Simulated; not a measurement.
What is wrong with this input? (AlNi2)

Intended: AlNi2, r2SCAN, plane waves and PAW. The input:

```yaml
crystal:
  lattice:
    - [3.9740030242, 0.0, 0.0]
    - [-1.9870015121, 3.4415875737, 0.0]
    - [0.0, 0.0, 4.90425882]
  atoms:
    - { symbol: Al, position: [0.3333333333, 0.6666666667, 0.18987406] }
    - { symbol: Al, position: [0.6666666667, 0.3333333333, 0.81012594] }
    - { symbol: Ni, position: [0.3333333333, 0.6666666667, 0.68511004] }
    - { symbol: Ni, position: [0.6666666667, 0.3333333333, 0.31488996] }
    - { symbol: Ni, position: [0.0, 0.0, 0.5] }
    - { symbol: Ni, position: [0.0, 0.0, 0.0] }
basis:
  ecutwfc: 500
kpoints:
  mp_grid: { grid: [12, 12, 8] }
hamiltonian:
  xc: r2scan
scf:
  occupations: { method: gaussian, width: 0.1 }
output:
  forces: true
  stress: true
  eigenvalues: true
magnetization:
  spin_orbit: true
```

Command:

```bash
dft run input.yaml --threads 1 --pin off --max-ram 2560MiB --backend cpu --events-out ev --progress --plain --runs-dir out
```

From the log:

```text
Error: inconsistent input (magnetization.spin_orbit, magnetization.noncollinear): true requires noncollinear: true — spin–orbit coupling acts on 2-spinor wavefunctions; set both flags
```

Question: What is wrong, and how is it cured?

Answer: The fault is spin-orbit coupling without non-collinear spin. The coupling acts on two-component spinors. The cure is the spin-orbit key removed, as no coupling was intended (to keep it, non-collinear spin must be switched on).

Mended input, as a difference:

```diff
-magnetization:
-  spin_orbit: true
```

Result of the mended run: a pressure of 0.65 GPa, a largest force of 0.010 eV/Å, no gap.

The mended run took 70 s on 1 thread of Intel(R) Xeon(R) Platinum 8259CL CPU @ 2.50GHz (Skylake/Cascade Lake) (shared host), peak memory 0.79 GiB.